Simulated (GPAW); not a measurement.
# AlRh (Pm-3m) in GPAW: reference runs

Reference runs on AlRh: the cell as given and a disturbed copy.

Everything below comes from runs of GPAW 26.7.0. Logs are shortened: lines on timing, memory, paths and dates and some standing lists are left out, and cuts for length are marked. The log counts tension as positive stress, the text compression.

### 1 Starting point

The structure is cubic, space group Pm-3m (No. 221). Conventional cell: a = 2.977 Å, b = 2.977 Å, c = 2.977 Å, α = 90.00°, β = 90.00°, γ = 90.00°. Rh (site symmetry m-3m) has 8 Al at 2.58 Å as nearest neighbours. Al (site symmetry m-3m) is surrounded by 8 Rh at 2.58 Å.

The cell comes from a database or a generator and needn't be the stable form of this composition.

### 2 Single point, PBE

run.py reads:

```python
from ase import Atoms
from ase.dft.bandgap import bandgap
from ase.io import write
from ase.units import GPa
from gpaw import GPAW, PW

atoms = Atoms(['Rh', 'Al'],
              cell=[[2.97732247, 0.0, 0.0],
                    [0.0, 2.97732247, 0.0],
                    [0.0, 0.0, 2.97732247]],
              scaled_positions=[[0.5, 0.5, 0.5],
                                [0.0, 0.0, 0.0]],
              pbc=True)

calc = GPAW(mode=PW(600),
            xc='PBE',
            kpts={'size': (9, 9, 9), 'gamma': True},
            occupations={'name': 'fermi-dirac', 'width': 0.05},
            nbands=19,
            convergence={'density': 1e-05, 'energy': 1e-05},
            maxiter=150,
            txt='gpaw.txt')
atoms.calc = calc
energy = atoms.get_potential_energy()
forces = atoms.get_forces()
stress = atoms.get_stress()
calc.write('gs.gpw')
write('result.traj', atoms)
print(f'Energy: {energy:.6f} eV')
print('Forces (eV/A):')
print(forces.round(4))
print('Stress (GPa):', (stress / GPa).round(3))
print('Fermi level:', round(calc.get_fermi_level(), 4), 'eV')
print(f'Gap: {bandgap(calc)[0]:.4f} eV, direct: {bandgap(calc, direct=True)[0]:.4f} eV')
```

Potentials or basis: GPAW PAW data sets (gpaw-data 1.2.1), pw.

Run with:

```bash
OMP_NUM_THREADS=1 python run.py
```

gpaw.txt:

```text
__  _  _
 | _ |_)|_||  |
 |__||  | ||/\| - 26.7.0

Input parameters:
  mode=PW(ecut=600.0),
  convergence={'density': 1e-05, 'energy': 1e-05},
  kpts=MonkhorstPack(size=(9, 9, 9), gamma=True),
  maxiter=150,
  nbands=19,
  occupations=Occupations(name='fermi-dirac', width=0.05),
  xc=XC(name='PBE')

Diagonalizing LCAO Hamiltonian
Converting LCAO to pw mode
   .------.
  /|      |
 * |      |
 | |  Rh  |
 | .------.
 |/      /
 Al-----*

Atoms  # Å, Bohr magnetons
|   | symbol |        x |        y |        z |    initial magnetic moments |
|---|--------|----------|----------|----------|-----------------------------|
| 0 |     Rh | 1.488661 | 1.488661 | 1.488661 | ( 0.0000,  0.0000,  0.0000) |
| 1 |     Al | 0.000000 | 0.000000 | 0.000000 | ( 0.0000,  0.0000,  0.0000) |

Unit cell  # Å
| periodic |        x |        y |        z |  lengths |    angles |
|----------|----------|----------|----------|----------|-----------|
|      yes | 2.977322 | 0.000000 | 0.000000 | 2.977322 | 90.000000 |
|      yes | 0.000000 | 2.977322 | 0.000000 | 2.977322 | 90.000000 |
|      yes | 0.000000 | 0.000000 | 2.977322 | 2.977322 | 90.000000 |

Number of symmetries: 48
Symmetry operations  # r_c * U_cc + t_c -> r_c
|    | kind |            matrix            |
|----|------|------------------------------|
|  0 |  E   |  1, 0, 0,  0, 1, 0,  0, 0, 1 |
|  1 |  σ   |  1, 0, 0,  0, 1, 0,  0, 0,-1 |
|  2 |  σ   |  1, 0, 0,  0, 0, 1,  0, 1, 0 |
|  3 |  C4  |  1, 0, 0,  0, 0, 1,  0,-1, 0 |
|  4 |  C4  |  1, 0, 0,  0, 0,-1,  0, 1, 0 |
|  5 |  σ   |  1, 0, 0,  0, 0,-1,  0,-1, 0 |
|  6 |  σ   |  1, 0, 0,  0,-1, 0,  0, 0, 1 |
|  7 |  C2  |  1, 0, 0,  0,-1, 0,  0, 0,-1 |
|  8 |  σ   |  0, 1, 0,  1, 0, 0,  0, 0, 1 |
|  9 |  C2  |  0, 1, 0,  1, 0, 0,  0, 0,-1 |
| 10 |  C3  |  0, 1, 0,  0, 0, 1,  1, 0, 0 |
| 11 |  S6  |  0, 1, 0,  0, 0, 1, -1, 0, 0 |
| 12 |  S6  |  0, 1, 0,  0, 0,-1,  1, 0, 0 |
| 13 |  C3  |  0, 1, 0,  0, 0,-1, -1, 0, 0 |
| 14 |  C4  |  0, 1, 0, -1, 0, 0,  0, 0, 1 |
| 15 |  S4  |  0, 1, 0, -1, 0, 0,  0, 0,-1 |
| 16 |  C3  |  0, 0, 1,  1, 0, 0,  0, 1, 0 |
| 17 |  S6  |  0, 0, 1,  1, 0, 0,  0,-1, 0 |
| 18 |  σ   |  0, 0, 1,  0, 1, 0,  1, 0, 0 |
| 19 |  C4  |  0, 0, 1,  0, 1, 0, -1, 0, 0 |
| 20 |  C2  |  0, 0, 1,  0,-1, 0,  1, 0, 0 |
| 21 |  S4  |  0, 0, 1,  0,-1, 0, -1, 0, 0 |
| 22 |  S6  |  0, 0, 1, -1, 0, 0,  0, 1, 0 |
| 23 |  C3  |  0, 0, 1, -1, 0, 0,  0,-1, 0 |
| 24 |  S6  |  0, 0,-1,  1, 0, 0,  0, 1, 0 |
| 25 |  C3  |  0, 0,-1,  1, 0, 0,  0,-1, 0 |
| 26 |  C4  |  0, 0,-1,  0, 1, 0,  1, 0, 0 |
| 27 |  σ   |  0, 0,-1,  0, 1, 0, -1, 0, 0 |
| 28 |  S4  |  0, 0,-1,  0,-1, 0,  1, 0, 0 |
| 29 |  C2  |  0, 0,-1,  0,-1, 0, -1, 0, 0 |
| 30 |  C3  |  0, 0,-1, -1, 0, 0,  0, 1, 0 |
| 31 |  S6  |  0, 0,-1, -1, 0, 0,  0,-1, 0 |
| 32 |  C4  |  0,-1, 0,  1, 0, 0,  0, 0, 1 |
| 33 |  S4  |  0,-1, 0,  1, 0, 0,  0, 0,-1 |
| 34 |  S6  |  0,-1, 0,  0, 0, 1,  1, 0, 0 |
| 35 |  C3  |  0,-1, 0,  0, 0, 1, -1, 0, 0 |
| 36 |  C3  |  0,-1, 0,  0, 0,-1,  1, 0, 0 |
| 37 |  S6  |  0,-1, 0,  0, 0,-1, -1, 0, 0 |
| 38 |  σ   |  0,-1, 0, -1, 0, 0,  0, 0, 1 |
| 39 |  C2  |  0,-1, 0, -1, 0, 0,  0, 0,-1 |
| 40 |  σ   | -1, 0, 0,  0, 1, 0,  0, 0, 1 |
| 41 |  C2  | -1, 0, 0,  0, 1, 0,  0, 0,-1 |
| 42 |  C2  | -1, 0, 0,  0, 0, 1,  0, 1, 0 |
| 43 |  S4  | -1, 0, 0,  0, 0, 1,  0,-1, 0 |
| 44 |  S4  | -1, 0, 0,  0, 0,-1,  0, 1, 0 |
| 45 |  C2  | -1, 0, 0,  0, 0,-1,  0,-1, 0 |
| 46 |  C2  | -1, 0, 0,  0,-1, 0,  0, 0, 1 |
| 47 |  i   | -1, 0, 0,  0,-1, 0,  0, 0,-1 |

BZ-sampling:
  Number of BZ points: 729
  Number of IBZ points: 35

  Monkhorst-Pack size: [9, 9, 9]
  Monkhorst-Pack shift: [0, 0, 0]

K-points  # in reciprocal-cell coordinates
|     |                                coordinates |     weight |
|-----|--------------------------------------------|------------|
|   0 | (  0.00000000,   0.00000000,   0.00000000) | 0.00137174 |
|   1 | (  0.11111111,   0.00000000,   0.00000000) | 0.00823045 |
|   2 | (  0.11111111,   0.11111111,   0.00000000) | 0.01646091 |
|   3 | (  0.11111111,   0.11111111,   0.11111111) | 0.01097394 |
|   4 | (  0.22222222,   0.00000000,   0.00000000) | 0.00823045 |
|   5 | (  0.22222222,   0.11111111,   0.00000000) | 0.03292181 |
|   6 | (  0.22222222,   0.11111111,   0.11111111) | 0.03292181 |
|   7 | (  0.22222222,   0.22222222,   0.00000000) | 0.01646091 |
|   8 | (  0.22222222,   0.22222222,   0.11111111) | 0.03292181 |
|   9 | (  0.22222222,   0.22222222,   0.22222222) | 0.01097394 |
| ... |                                            |            |
|  34 | (  0.44444444,   0.44444444,   0.44444444) | 0.01097394 |

Plane wave coefficients: 897
Cutoff: 600.0 eV

Spin-components: 1 (collinear spins)
Bands:           19
Projectors:      11
Spin-degeneracy: 2
Datatype:        complex128

Density:
  Valence electrons: 18.0
  Components: 1
  Grid points: [18 18 18]
  Charge: 0.0  # |e|

Potential:
  Grid points: [18 18 18]

species:
  Rh:
    name:    Rhodium
    Z:       45.0
    valence: 15
    core:    30
    charge:  0.0  # [|e|]
    compensation charges:
      type: gauss
      rc: 0.38  # [Å]
      lmax: 2
    cutoffs:
      filter: 2.48  # [Å]
      core: 2.35  # [Å]
    projectors
    | kind |    occ | energy [eV] | rcut [Å] |
    |------|--------|-------------|----------|
    |   5s |  1.000 |      -4.297 |    1.270 |
    |   4p |  6.000 |     -50.429 |    1.381 |
    |   5p |  0.000 |      -0.852 |    1.381 |
    |   4d |  8.000 |      -5.942 |    1.244 |
    |    s |        |      22.915 |    1.270 |
    |    d |        |      21.270 |    1.244 |

    Using partial waves for Rh as LCAO basis

  Al:
    name:    Aluminium
    Z:       13.0
    valence: 3
    core:    10
    charge:  0.0  # [|e|]
    compensation charges:
      type: gauss
      rc: 0.34  # [Å]
      lmax: 2
    cutoffs:
      filter: 1.91  # [Å]
      core: 2.36  # [Å]
    projectors
    | kind |    occ | energy [eV] | rcut [Å] |
    |------|--------|-------------|----------|
    |   3s |  2.000 |      -7.753 |    1.085 |
    |   3p |  1.000 |      -2.712 |    1.085 |
    |    s |        |      19.459 |    1.085 |
    |    p |        |      24.499 |    1.085 |
    |    d |        |       0.000 |    1.085 |

    Using partial waves for Al as LCAO basis

Reference energy: -136738.070265  # eV

eigensolver:
  PPCG
  Converge bands: occupied
  niter=2

density mixing:
  MSR1-Mixer
  Pratt-step length: 0.05
  Maximum mixing coefficient: 0.75
  Old densities: 10
  SVD Regularization: 0.005
  Good broyden scale: 1.0
  Trust region scale: 1.0
  Backstep threshold: 4.0
  History deletion threshold: 6.0
  Fourier metric: weight=20.0, sigma=0.015

occupation numbers:
  Fermi-Dirac:
    width: 0.0500  # eV

poisson solver:
  ecut: 4800.0  # eV

xc functional:
  name: PBE with 2 nearest neighbor stencil

convergence criteria:
- Maximum integral of absolute [dens]ity change: 1e-05 electrons / valence electron
- Maximum [total energy] change in last 3 cyles: 1e-05 eV / valence electron
- Maximum integral of absolute [eigenst]ate change: 4e-08 eV^2 / valence electron
maximum number of iterations: 150

SCF iterations
|iter     | |      energy | eigst |  dens |
|---------|-|-------------|-------|-------|
|iter:   1| |  -13.781684 | +0.45 |       |
|iter:   2| |  -13.569230 | -2.39 | -1.03 |
|iter:   3| |  -13.159589 | -1.95 | -1.11 |
|iter:   4| |  -13.144600 | -3.07 | -1.63 |
|iter:   5| |  -13.141402 | -2.99 | -1.88 |
|iter:   6| |  -13.141630 | -4.83 | -2.79 |
|iter:   7| |  -13.141702 | -5.09 | -3.15 |
|iter:   8| |  -13.141702c| -7.33 | -4.14 |
|iter:   9| |  -13.141702c| -7.80c| -4.42 |
|iter:  10| |  -13.141702c| -8.50c| -5.91c|

Converged in 10 steps
Energy contributions relative to reference atoms: (reference = -136738.070265)

Energy contributions:
  Kinetic:           6.896574
  Coulomb:          -6.235155
  Zero:             -0.050126
  External:          0.000000
  Xc:              -13.751748
  Entropy:          -0.002496
  Spinorbit:         0.000000
  ----------------------------
  Free energy:     -13.142951
  Extrapolated:    -13.141702

dipole moment: (-5.082418, -5.082418, -5.082418)  # |e|*Ang

Fermi level: 11.045
Eigenvalues  # (at kpt = [0.000, 0.000, 0.000])
| band index |      eig [eV] | occ [0-2] |
|------------|---------------|-----------|
|          0 |       -35.625 |     2.000 |
|          1 |       -35.625 |     2.000 |
|          2 |       -35.625 |     2.000 |
|          3 |         0.256 |     2.000 |
|          4 |         6.159 |     2.000 |
|          5 |         6.159 |     2.000 |
[... 9 lines left out ...]
|         15 |        30.748 |     0.000 |
|         16 |        30.748 |     0.000 |
|        ... |               |           |
|         18 |        31.747 |     0.000 |

No gap
No difference between direct/indirect transitions

Forces  # eV/Ang
|       x |       y |       z |
|---------|---------|---------|
| 0.00000 | 0.00000 | 0.00000 |  # Rh   0
| 0.00000 | 0.00000 | 0.00000 |  # Al   1

Stress tensor  # eV/Ang^3
|         x |         y |         z |
|-----------|-----------|-----------|
| -0.041647 |  0.000000 |  0.000000 |
|  0.000000 | -0.041647 |  0.000000 |
|  0.000000 |  0.000000 | -0.041647 |

# Writing to gs.gpw (mode='')
```

It took 15 s on 1 thread of Arm Neoverse V1, shared host; peak memory 0.14 GiB.

What came out:

- Free energy: -13.1430 eV
- Pressure: 6.7 GPa
- Band gap on the k mesh: none (metal or under the smearing width)

### 3 Single point, PBE (atoms moved at random, drawn with an rms of 0.05 Å)

run.py, as its differences from that of step 2:

```diff
@@ -1,4 +1,3 @@
-from ase import Atoms
 from ase.dft.bandgap import bandgap
-from ase.io import write
+from ase.io import read, write
 from ase.units import GPa
@@ -6,9 +5,3 @@
 
-atoms = Atoms(['Rh', 'Al'],
-              cell=[[2.97732247, 0.0, 0.0],
-                    [0.0, 2.97732247, 0.0],
-                    [0.0, 0.0, 2.97732247]],
-              scaled_positions=[[0.5, 0.5, 0.5],
-                                [0.0, 0.0, 0.0]],
-              pbc=True)
+atoms = read('AlRh.xyz')
```

AlRh.xyz reads:

```xyz
2
Lattice="2.9773224700 0.0000000000 0.0000000000 0.0000000000 2.9773224700 0.0000000000 0.0000000000 0.0000000000 2.9773224700" Properties=species:S:1:pos:R:3 pbc="T T T"
Rh     1.5614537921      1.5564876182      1.5214564420
Al    -0.0215081775      0.0190280679      0.0046297364
```

Potentials or basis: GPAW PAW data sets (gpaw-data 1.2.1), pw.

Run with:

```bash
OMP_NUM_THREADS=1 python run.py
```

gpaw.txt:

```text
__  _  _
 | _ |_)|_||  |
 |__||  | ||/\| - 26.7.0

Input parameters:
  mode=PW(ecut=600.0),
  convergence={'density': 1e-05, 'energy': 1e-05},
  kpts=MonkhorstPack(size=(9, 9, 9), gamma=True),
  maxiter=150,
  nbands=19,
  occupations=Occupations(name='fermi-dirac', width=0.05),
  xc=XC(name='PBE')

Diagonalizing LCAO Hamiltonian
Converting LCAO to pw mode
   .------.
  /|      |
 * |      |
 | |  Rh  |
 | .------.
 |/      /
 *------Al

Atoms  # Å, Bohr magnetons
|   | symbol |         x |        y |        z |    initial magnetic moments |
|---|--------|-----------|----------|----------|-----------------------------|
| 0 |     Rh |  1.561454 | 1.556488 | 1.521456 | ( 0.0000,  0.0000,  0.0000) |
| 1 |     Al | -0.021508 | 0.019028 | 0.004630 | ( 0.0000,  0.0000,  0.0000) |

Unit cell  # Å
| periodic |        x |        y |        z |  lengths |    angles |
|----------|----------|----------|----------|----------|-----------|
|      yes | 2.977322 | 0.000000 | 0.000000 | 2.977322 | 90.000000 |
|      yes | 0.000000 | 2.977322 | 0.000000 | 2.977322 | 90.000000 |
[... 150 lines left out ...]

Energy contributions:
  Kinetic:           7.548788
  Coulomb:          -6.763788
  Zero:             -0.051895
  External:          0.000000
  Xc:              -13.832833
  Entropy:          -0.002466
  Spinorbit:         0.000000
  ----------------------------
  Free energy:     -13.102193
  Extrapolated:    -13.100960

dipole moment: (5.069444, -4.886400, -5.012503)  # |e|*Ang

Fermi level: 11.042
Eigenvalues  # (at kpt = [0.000, 0.000, 0.000])
| band index |      eig [eV] | occ [0-2] |
|------------|---------------|-----------|
|          0 |       -35.634 |     2.000 |
|          1 |       -35.631 |     2.000 |
|          2 |       -35.624 |     2.000 |
|          3 |         0.259 |     2.000 |
|          4 |         6.139 |     2.000 |
|          5 |         6.148 |     2.000 |
[... 9 lines left out ...]
|         15 |        30.328 |     0.000 |
|         16 |        30.331 |     0.000 |
|        ... |               |           |
|         18 |        31.780 |     0.000 |

No gap
No difference between direct/indirect transitions

Forces  # eV/Ang
|        x |        y |        z |
|----------|----------|----------|
| -0.63925 | -0.33813 | -0.19627 |  # Rh   0
|  0.63927 |  0.33816 |  0.19626 |  # Al   1

Stress tensor  # eV/Ang^3
|         x |         y |         z |
|-----------|-----------|-----------|
| -0.045780 | -0.004661 | -0.002706 |
| -0.004661 | -0.047867 | -0.001434 |
| -0.002706 | -0.001434 | -0.048400 |

# Writing to gs.gpw (mode='')
```

Wall time 2.1 min (1 thread of Arm Neoverse V1, shared host); peak memory 0.3 GiB.

Results:

* Free energy: -13.1022 eV
* Pressure: 7.6 GPa
* Largest force: 0.749 eV/Å
* Band gap on the k mesh: none (metal or under the smearing width)

Forces on the atoms (eV/Å):
```
Rh  -0.639 -0.338 -0.196
Al   0.639  0.338  0.196
```

Stress tensor (GPa, compression positive):
```
7.33 0.75 0.43
0.75 7.67 0.23
0.43 0.23 7.75
```

Levels at points of the mesh, in eV from the Fermi level:
```tsv
k point	band 5	band 6	band 7	band 8	band 9	band 10	band 11	band 12	band 13	band 14
(0.00, 0.00, 0.00)	-4.90	-4.89	-1.65	-1.63	-1.62	5.13	5.13	5.16	9.62	9.63
```
